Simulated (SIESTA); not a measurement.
The system is SiO2.

```
Si O
1.0
     4.23317    0.00000    0.00000
     0.00000    4.23317    0.00000
     0.00000    0.00000    2.69349
Si O
2 4
Cartesian
  0.0000 0.0000 0.0000
  2.1166 2.1166 1.3467
  3.4155 0.8177 1.3467
  1.2989 1.2989 0.0000
  0.8177 3.4155 1.3467
  2.9343 2.9343 0.0000
```

The cell comes from a database or a generator and needn't be the stable form of this composition.

Base run:

```yaml
Program: SIESTA 5.4.2
Functional: PBE
Potentials_or_basis: PseudoDojo 0.4 standard (PBE files)
Basis: DZP (energy shift 0.003 Ry)
Grid_cutoff: 800 Ry
Energy_shift: 0.003 Ry
k_mesh: 6 × 6 × 10
Occupations: fermi-dirac, width 0.05 eV
Spin: no spin polarisation
```

Its results: band gap on the k mesh 4.94 eV, direct; pressure 2.4 GPa; largest force 0.043 eV/Å.

Q: After a change of settings the same cell gave: band gap on the k mesh 5.17 eV, direct; pressure 9.8 GPa; largest force 0.062 eV/Å. Which change was it?
A. functional from PBE to PBEsol; potentials or basis from PseudoDojo 0.4 standard (PBE files) to PseudoDojo 0.4 standard (PBEsol files)
B. functional from PBE to BLYP
C. functional from PBE to vdW-DF-cx
D. functional from PBE to AM05; potentials or basis from PseudoDojo 0.4 standard (PBE files) to PseudoDojo 0.4 standard (PBEsol files)

A: B.

BLYP binds less tightly than PBE, so the same cell stands under more pressure.

Caveats: the basis of atomic orbitals isn't converged, which shifts pressures, moduli and gaps; the potentials were made for another functional, which shifts forces and pressure (some runs).

Not every run made on this cell is shown here.

Cost: 6 timed runs behind this (inputs of 6 atoms) needed 2.4 to 6.3 min of wall time each (median 3.9 min), on one thread of various AMD EPYC, Arm Neoverse and Intel Xeon processors. For example: PBEsol band structure, 2.4 min; PBE band structure, 2.5 min; BLYP band structure, 3.6 min; AM05 band structure, 4.3 min; vdW-DF-cx band structure, 5.5 min. Launch command of the longest: `siesta < SiO2.fdf > SiO2.out 2>&1`. Each time covers all that its run computed. The hosts were shared, so the times are rough.
